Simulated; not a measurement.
**TlIO3: what symmetry allows forces and stress to be**

```xyz
5
Lattice="3.1496 1.8184 2.8137 -3.1496 1.8184 2.8137 0.0000 -3.6368 2.8137" Properties=species:S:1:pos:R:3 pbc="T T T"
Tl    0.0000    0.0000    0.0189
I     0.0000    0.0000    4.3602
O     1.3979    0.8071    5.1180
O    -1.3979    0.8071    5.1180
O     0.0000   -1.6141    5.1180
```

Theory: DFT PBE, scalar-relativistic, plane waves, PAW.

Settings: cutoff 420 eV, Γ-centred mesh 6×6×6 on the computed 5-atom cell, Gaussian smearing of 0.02 eV; no spin polarisation.

This distorted cell has space group R3m, with 6 operations.

Problem. Without a calculation: in which directions can each atom feel a force?

Solution. A force must be left unchanged by every operation that keeps its atom in place, so it lies in the space that those operations leave fixed. Atoms that the group maps onto each other feel forces of one size.
```json
{"atom": "Tl1", "site symmetry": "3m", "operations at the site": "6", "equivalent to atom": "1", "allowed force (Cartesian)": "along (0.00, 0.00, 1.00)"}
{"atom": "I2", "site symmetry": "3m", "operations at the site": "6", "equivalent to atom": "2", "allowed force (Cartesian)": "along (0.00, 0.00, 1.00)"}
{"atom": "O3", "site symmetry": ".m", "operations at the site": "2", "equivalent to atom": "3", "allowed force (Cartesian)": "in the plane normal to (-0.50, 0.87, 0.00)"}
{"atom": "O4", "site symmetry": ".m", "operations at the site": "2", "equivalent to atom": "3", "allowed force (Cartesian)": "in the plane normal to (0.50, 0.87, 0.00)"}
{"atom": "O5", "site symmetry": ".m", "operations at the site": "2", "equivalent to atom": "3", "allowed force (Cartesian)": "in the plane normal to (1.00, 0.00, 0.00)"}
```

That leaves 4 independent force components of 15, tied by 1 condition that the forces sum to zero, so 3 remain. A relaxation in this cell that keeps the symmetry moves the atoms in these directions alone.

Problem. And the stress tensor?

Solution. It must be invariant under the point group, which leaves 2 independent components: yz, xz, xy vanish; xx = yy.

Problem. Do the computed values obey this?

Solution. Yes. Forces (eV/Å):
```
Tl1  0.000  0.000  0.182
I2   0.000  0.000 -3.466
O3   1.395  0.806  1.095
O4  -1.395  0.806  1.095
O5   0.000 -1.611  1.095
```

Stress (GPa, compression positive, xx yy zz yz xz xy): 7.63 7.63 4.49 0.00 0.00 0.00. The program imposes the same operations on density, forces and stress, so this confirms the analysis and is no independent test of the calculation.

Spin–orbit coupling is left out, which can shift energies with elements as heavy as these.

The PBE single point behind this (5 atoms in its input) took 14 s of wall time on one thread (processor not recorded). The program was a development build.
